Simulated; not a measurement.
All numbers below come from DFT PBE, scalar-relativistic, plane waves, PAW. All cells share a 420 eV cutoff and Γ-centred k meshes spaced at most about 0.3 Å⁻¹ (2π included). No spin polarisation.

Temperature and zero-point effects are left out.

Two relaxed structures of KCl:

A. Space group Fm-3m (No. 225), cubic, a = 6.378 Å. K has 6 Cl at 3.19 Å; Cl has 6 K at 3.19 Å.

B. Space group Pm-3m (No. 221), cubic, a = 3.835 Å. K has 8 Cl at 3.32 Å and 6 K at 3.84 Å; Cl is surrounded by 8 K at 3.32 Å and 6 Cl at 3.84 Å.

Question: Which form is favoured at zero pressure, and by what margin per atom?

Answer: A is lower, by 78 meV/atom. A has the rock salt type, space group Fm-3m (No. 225), 32.4 Å³/atom and a gap of 5.05 eV on its mesh; B has the caesium chloride type, space group Pm-3m (No. 221), 28.2 Å³/atom and a gap of 4.81 eV. Counting Cl atoms around K (those within 1.25 times the shortest such distance or 1.15 times the sum of covalent radii), A has K 6 and B has K 8. The lower one is the more open, so pressure narrows the difference. Origin: A and B, each reached from a cell as deposited in COD, among other starts.

Kohn–Sham gaps at this level usually fall short of measured ones.
